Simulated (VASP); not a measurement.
Wanted: the native input for a VASP 6.6.1 run.

- Task: band structure
- Functional: PBEsol
- Potentials or basis: VASP PAW PBE potentials, release 64 (O, Li_sv)
- Cutoff: 520 eV
- k mesh: 10 × 10 × 12
- Occupations: fermi-dirac, width 0.05 eV
- Spin: no spin polarisation
- Further INCAR settings: ALGO = Fast; EDIFF = 1e-07; NBANDS = 12

The system is LiO.

```xyz
2
Lattice="2.6716 0.0000 0.0000 0.0000 2.6716 0.0000 0.0000 0.0000 2.1319" Properties=species:S:1:pos:R:3 pbc="T T T"
O     1.3358    1.3358    1.0659
Li    0.0000    0.0000    0.0000
```

The cell comes from a database or a generator and needn't be the stable form of this composition.

One way to write it, as run:

POSCAR

```
LiO
1.0
    2.6716060000      0.0000000000      0.0000000000
    0.0000000000      2.6716060000      0.0000000000
    0.0000000000      0.0000000000      2.1318820000
O Li
1 1
Direct
    0.5000000000      0.5000000000      0.5000000000
    0.0000000000      0.0000000000      0.0000000000
```

INCAR.step1

```
ALGO     = Fast           # electronic algorithm
EDIFF    = 1E-7           # SCF threshold, eV
ENCUT    = 520            # plane-wave cutoff, eV
GGA      = PS             # functional
ISIF     = 2              # what is computed and relaxed
ISMEAR   = -1             # smearing method
LASPH    = T              # aspherical terms in the spheres
LCHARG   = T              # write CHGCAR
LREAL    = F              # projectors in reciprocal space
LWAVE    = F              # write WAVECAR
NBANDS   = 12             # bands
NELM     = 80             # most SCF steps
PREC     = Accurate       # precision mode
SIGMA    = 0.05           # smearing width, eV
```

KPOINTS.step1

```
k-points
0
Gamma
  10 10 12
```

INCAR.step2

```
ALGO     = Fast           # electronic algorithm
EDIFF    = 1E-7           # SCF threshold, eV
ENCUT    = 520            # plane-wave cutoff, eV
GGA      = PS             # functional
ICHARG   = 11             # starting density
ISIF     = 2              # what is computed and relaxed
ISMEAR   = 0              # smearing method
LASPH    = T              # aspherical terms in the spheres
LCHARG   = F              # write CHGCAR
LREAL    = F              # projectors in reciprocal space
LWAVE    = F              # write WAVECAR
NBANDS   = 12             # bands
NELM     = 80             # most SCF steps
PREC     = Accurate       # precision mode
SIGMA    = 0.05           # smearing width, eV
```

KPOINTS.step2

```
path GXMGZRAZ,XR,MA
15
line-mode
reciprocal
 0.0000000000  0.0000000000  0.0000000000  G
 0.0000000000  0.5000000000  0.0000000000  X

 0.0000000000  0.5000000000  0.0000000000  X
 0.5000000000  0.5000000000  0.0000000000  M

 0.5000000000  0.5000000000  0.0000000000  M
 0.0000000000  0.0000000000  0.0000000000  G

 0.0000000000  0.0000000000  0.0000000000  G
 0.0000000000  0.0000000000  0.5000000000  Z

 0.0000000000  0.0000000000  0.5000000000  Z
 0.0000000000  0.5000000000  0.5000000000  R

 0.0000000000  0.5000000000  0.5000000000  R
 0.5000000000  0.5000000000  0.5000000000  A

 0.5000000000  0.5000000000  0.5000000000  A
 0.0000000000  0.0000000000  0.5000000000  Z

 0.0000000000  0.5000000000  0.0000000000  X
 0.0000000000  0.5000000000  0.5000000000  R

 0.5000000000  0.5000000000  0.0000000000  M
 0.5000000000  0.5000000000  0.5000000000  A
```

Potentials or basis: VASP PAW PBE potentials, release 64 (O, Li_sv).

The run is started by

```console
$ cat potpaw_PBE.64/O/POTCAR potpaw_PBE.64/Li_sv/POTCAR > POTCAR
$ cp INCAR.step1 INCAR
$ cp KPOINTS.step1 KPOINTS
$ mpirun -np 1 vasp_std > vasp.out
$ cp INCAR.step2 INCAR
$ cp KPOINTS.step2 KPOINTS
$ mpirun -np 1 vasp_std > vasp.out
```

It gave:

The band gap along the path is none (metal or under the smearing width).

Caveat: the log is that of the step along the path at fixed density, whose energy, stress, charges and moments have no meaning; an odd number of electrons without spin polarisation forces a metal; a magnetic or distorted state may lie lower.

It took 15 s on 1 thread of Intel(R) Xeon(R) 6975P-C (Granite Rapids) (shared host), peak memory 0.13 GiB.
